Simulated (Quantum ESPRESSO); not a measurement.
The system is SrFeO3.

```
Sr Fe O
1.0
     3.82881    0.00000    0.00000
     0.00000    3.82881    0.00000
     0.00000    0.00000    3.82881
Sr Fe O
1 1 3
Direct
  0.00000 0.00000 0.00000
  0.50000 0.50000 0.50000
  0.50000 0.50000 0.00000
  0.50000 0.00000 0.50000
  0.00000 0.50000 0.50000
```

The cell is a database's computed one.

Base run:

* Program: Quantum ESPRESSO 7.5
* Functional: PBEsol
* Potentials or basis: GBRV 1.5 PBEsol
* Cutoff: 762 eV
* Density cutoff: 6095 eV
* k mesh: 5 × 5 × 5
* Occupations: fermi-dirac, width 0.05 eV
* Spin: collinear spin, ferromagnetic start
* Starting moments: [0.0, 3.0, 0.0, 0.0, 0.0] μB
* Hubbard terms: Fe d U = 4 eV

Its results: band gap on the k mesh none (metal or under the smearing width); pressure 1.6 GPa; net moment 4.00 μB per cell; site moments Sr +0.01; Fe +3.39; O +0.08 μB.

Q: After a change of settings the same cell gave: band gap on the k mesh none (metal or under the smearing width); pressure 3.0 GPa; net moment 4.02 μB per cell; site moments Sr +0.01; Fe +3.49; O +0.05 μB. Which change was it?
A. hubbard terms from Fe d U = 4 eV to Fe d U = 6 eV
B. hubbard terms from Fe d U = 4 eV to Fe d U = 5 eV
C. hubbard terms from Fe d U = 4 eV to none

A: B.

Caveats: a cell with one magnetic atom can't hold antiferromagnetic order, which such compounds often take.

Wall-clock times with 5 atoms in the input: PBEsol single point, 80 s; PBEsol+U single point (7 runs), 74 s to 1.7 min each. They ran on 2 MPI ranks of AMD EPYC (Zen 3). The times give a sense of scale, and aren't a controlled comparison. The hosts were shared, so the times are rough.
